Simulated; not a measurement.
KH: two-dimensional strain map

The calculation used DFT LDA, scalar-relativistic, plane waves, PAW. Settings: plane waves to 420 eV, k-mesh 8×8×8 (Γ-centred), Gaussian smearing 0.05 eV. No spin polarisation. Energies are free energies at this smearing, counted from the undisturbed cell; pressure is positive in compression.

The starting cell (as given, not relaxed at this level; it stands at -1.7 GPa):

```
K H
1.0
     0.00000    2.85000    2.85000
     2.85000    0.00000    2.85000
     2.85000    2.85000    0.00000
K H
1 1
Direct
  0.00000 0.00000 0.00000
  0.50000 0.50000 0.50000
```

The cell is strained by p along both x and y and by q along z, fractional coordinates fixed. Points are written (p, q).

Energy above the undisturbed cell in meV/atom (a dash: not computed):

| p \ q | -0.050 | -0.025 | 0.000 | 0.025 | 0.050 |
| --- | --- | --- | --- | --- | --- |
| -0.050 | -14.5 | -14.6 | -11.8 | -6.9 | -0.4 |
| -0.025 | -14.2 | -13.2 | -9.3 | -3.4 | 4.1 |
| 0.000 | -7.1 | -4.9 | 0.0 | 7.0 | 15.5 |
| 0.025 | 5.3 | 8.5 | 14.6 | 22.7 | 32.2 |
| 0.050 | 21.5 | 25.9 | 33.1 | 42.2 | 52.8 |

Pressure in GPa:

```
 p \ q  -0.050  -0.025  0.000  0.025  0.050
-0.050     0.6     0.1   -0.3   -0.5   -0.8
-0.025    -0.3    -0.7   -1.1   -1.3   -1.5
 0.000    -1.0    -1.4   -1.7   -1.9   -2.1
 0.025    -1.5    -1.9   -2.1   -2.3   -2.5
 0.050    -1.9    -2.2   -2.5   -2.6   -2.8
```

Gap on the k-mesh in eV:

```
 p \ q  -0.050  -0.025  0.000  0.025  0.050
-0.050    3.03    3.04   3.04   3.05   3.05
-0.025    3.05    3.06   3.06   3.06   3.06
 0.000    3.06    3.07   3.07   3.07   3.06
 0.025    3.06    3.06   3.06   3.06   3.05
 0.050    3.05    3.05   3.05   3.05   3.04
```

Time and hardware: 25 of the runs behind this (LDA single point; inputs of 2 atoms) needed 0.89 to 1.7 s of wall time each (median 1.6 s), on one thread (processor not recorded). The program was a development build.
